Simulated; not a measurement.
**How the vibrations of HfCo change with volume**

Computed with DFT LDA, scalar-relativistic, plane waves, PAW. Cutoff 420 eV, 14×14×14 k-points (Γ-centred), Fermi-Dirac smearing of 0.15 eV. No spin polarisation. Phonons by linear response, acoustic sum rule imposed.

Equilibrium structure at this level:
```xyz
2
Lattice="3.0779 0.0000 0.0000 0.0000 3.0779 0.0000 0.0000 0.0000 3.0779" Properties=species:S:1:pos:R:3 pbc="T T T"
Hf    1.5389    1.5389    1.5389
Co    0.0000    0.0000    0.0000
```

In a metal, frequencies depend on the k mesh and the smearing, soft modes most. Spin polarisation was left out, and a magnetic state may lie lower. Spin–orbit coupling is left out, which can shift energies with elements as heavy as these.

Cells at 0.98 and 1.02 times the equilibrium volume were relaxed in shape and atoms as far as symmetry leaves them free; γ = −d ln ν / d ln V, modes matched by rank.

Q: Give the optical frequencies at Γ (cm⁻¹) at the three volumes and the mode Grüneisen parameters.

A:
| 0.98 V | V | 1.02 V | γ | degeneracy |
| --- | --- | --- | --- | --- |
| 183 | 174 | 165 | 2.52 | 3 |

Q: What pressures hold the two strained cells, and what bulk modulus follows?

A: 4.02 GPa at 0.98 V and -3.63 GPa at 1.02 V, so B = −dP/d ln V ≈ 191 GPa.

Wall time of the runs, where recorded: LDA single point (2 runs, 2 atoms), 4.2 to 4.5 s each; LDA cell relaxation (2 atoms), 20 s; LDA phonon run (3 runs), 62 to 65 s each. They ran on one thread of Arm Neoverse V2. Each time covers all that its run computed. The hosts were shared, and the program was a development build.
